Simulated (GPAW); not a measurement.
NiHg in GPAW: convergence with bands over the usual count

Crystal: NiHg.

```xyz
2
Lattice="2.9840 0.0000 0.0000 0.0000 2.9840 0.0000 0.0000 0.0000 3.1400" Properties=species:S:1:pos:R:3 pbc="T T T"
Hg    0.0000    0.0000    0.0000
Ni    1.4920    1.4920    1.5700
```

- Program: GPAW 26.7.0
- Task: convergence study
- Functional: LDA
- Potentials or basis: the program's PAW data sets (release 1.2.1) made for this functional
- Cutoff: 600 eV
- Basis: pw
- k mesh: 6 × 6 × 5
- Occupations: fermi-dirac, width 0.05 eV
- Spin: collinear spin, ferromagnetic start
- Starting moments: [0.0, 1.0] μB

These are the settings of the first run; the series varies bands over the usual count, with any setting tied to it.

Hardware: 1 thread of Intel(R) Xeon(R) Platinum 8488C (Sapphire Rapids), with other jobs on the host.

```
bands over the usual count  energy less the tightest run, at zero smearing (meV/atom)  SCF cycles  CPU time (s)  peak memory (GiB)
                      0.72                                                       0.00          13            20               0.16
                       0.8                                                       0.00          13            21               0.16
                       0.9                                                       0.00          13            24               0.17
                         1                                                       0.00          13            26               0.17
                       1.3                                                       0.00          13            33               0.17
                       1.7                                                       0.00          13            40               0.18
                       2.5                                                       0.00          12            58                0.2
```

Against the tightest run, the energy stays within 1 meV/atom from 0.72 on. The tightest run that finished is the yardstick and may itself not be fully converged.

Caveat, for the tightest run too: the k mesh is coarse (spacing up to 0.40 Å⁻¹), so the values aren't converged. Spin-orbit coupling is left out, which matters for the levels of Hg.
